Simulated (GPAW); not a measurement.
Write an ASE script for GPAW 26.7.0 that does the following.

| Item | Value |
| --- | --- |
| Task | equation of state |
| Functional | mBEEF |
| Potentials or basis | GPAW PAW data sets (gpaw-data 1.2.1) |
| Cutoff | 800 eV |
| Basis | pw |
| k mesh | 4 × 4 × 4 |
| Occupations | fermi-dirac, width 0.05 eV |
| Spin | no spin polarisation |
| Maxiter | 150 |
| Eos scales | [0.94, 0.96, 0.98, 1.0, 1.02, 1.04, 1.06] |

The structure of MgO2 lies in MgO2.xyz:

```xyz
12
Lattice="4.8286124700 0.0000000000 0.0000000000 0.0000000000 4.8286124700 0.0000000000 0.0000000000 0.0000000000 4.8286124700" Properties=species:S:1:pos:R:3 pbc="T T T"
Mg     0.0000000000      0.0000000000      0.0000000000
Mg     2.4143062350      0.0000000000      2.4143062350
Mg     2.4143062350      2.4143062350      0.0000000000
Mg     0.0000000000      2.4143062350      2.4143062350
O      2.8461022011      4.3968165039      0.4317959661
O      4.3968165039      0.4317959661      2.8461022011
O      0.4317959661      2.8461022011      4.3968165039
O      1.9825102689      1.9825102689      1.9825102689
O      2.8461022011      2.8461022011      2.8461022011
O      4.3968165039      1.9825102689      0.4317959661
O      0.4317959661      4.3968165039      1.9825102689
O      1.9825102689      0.4317959661      4.3968165039
```

The cell is a database's computed one.

These files were run (other wordings do the same):

run.py

```python
from ase.eos import EquationOfState
from ase.io import Trajectory, read
from ase.units import GPa
from gpaw import GPAW, PW

atoms = read('MgO2.xyz')

traj = Trajectory('eos.traj', 'w')
volumes, energies = [], []
for x in [0.94, 0.96, 0.98, 1.0, 1.02, 1.04, 1.06]:
    a = atoms.copy()
    a.set_cell(atoms.cell * x**(1 / 3), scale_atoms=True)
    calc = GPAW(mode=PW(800),
                xc='mBEEF',
                kpts={'size': (4, 4, 4), 'gamma': True},
                occupations={'name': 'fermi-dirac', 'width': 0.05},
                nbands=71,
                convergence={'density': 1e-05, 'energy': 1e-05},
                maxiter=150,
                txt=f'eos-{x:.2f}.txt')
    a.calc = calc
    energies.append(a.get_potential_energy(force_consistent=True))
    volumes.append(a.get_volume())
    p = -a.get_stress()[:3].mean() / GPa
    calc.write(f'eos-{x:.2f}.gpw')
    traj.write(a)
    print(f'{x:.2f} {volumes[-1]:10.4f} A^3 {energies[-1]:14.6f} eV {p:9.3f} GPa', flush=True)

v0, e0, B = EquationOfState(volumes, energies, eos='birchmurnaghan').fit()
print(f'V0 = {v0:.4f} A^3, E0 = {e0:.6f} eV, B0 = {B / GPa:.2f} GPa')
```

Potentials or basis: GPAW PAW data sets (gpaw-data 1.2.1), pw.

Command:

```console
$ OMP_NUM_THREADS=1 python run.py
```

Results of the run:

* Equilibrium volume: 9.54 Å³/atom (rough: see the caveat)
* Bulk modulus at fixed shape and positions: 164 GPa (rough)

Caveat: the k mesh is coarse; the fit is doubtful: noisy points or a state that changes with volume; the cell was scaled at fixed shape and fractional positions, which overstates the stiffness of a crystal with free parameters, most of all of layers and chains; the PAW data sets were made with another functional, which shifts forces and pressure a little.

Wall time 27 min on 1 thread of Intel(R) Xeon(R) Platinum 8488C (Sapphire Rapids), on a shared host, peak memory 1.1 GiB.
